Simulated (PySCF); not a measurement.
**Sn: equation of state with PBEsol**

Crystal: Sn.

```
Sn
1.0
    -2.94014    2.94014    1.59930
     2.94014   -2.94014    1.59930
     2.94014    2.94014   -1.59930
Sn
2
Direct
  0.00000 0.00000 0.00000
  0.75000 0.25000 0.50000
```

```yaml
Program: PySCF 2.14.0
Task: equation of state
Functional: PBEsol
Potentials_or_basis: DZVP-MOLOPT-SR/GTH-PBE (potentials made for PBE)
k_mesh: 7 × 7 × 7
Occupations: fermi-dirac, width 0.05 eV
Spin: no spin polarisation
Symmetry: yes
Density_cutoff: 50 Ha
Exponents_discarded_below_exp_to_discard: 0.02 1/bohr^2
Potentials: Sn GTH-PBE-q4
Coulomb_method: multigrid
```

The equilibrium volume is 28.57 Å³/atom (rough: see the caveat) and the bulk modulus at fixed shape and positions is 49 GPa (rough).

Energy against volume, from the lowest point:
```
volume (Å³/atom)  energy (meV/atom)
          25.991              42.31
          26.544              24.81
          27.097              12.26
          27.650               4.14
          28.203               0.00
```

Run time: 26 min on 4 threads of Arm Neoverse V2 (shared host).

Caveat: the minimum lies near or beyond the end of the volumes run; the potentials were made for another functional, which shifts forces and pressure; the cell was scaled at fixed shape and fractional positions, which overstates the stiffness of a crystal with free parameters, most of all of layers and chains; the basis of atomic orbitals isn't converged, which shifts pressures, moduli and gaps.
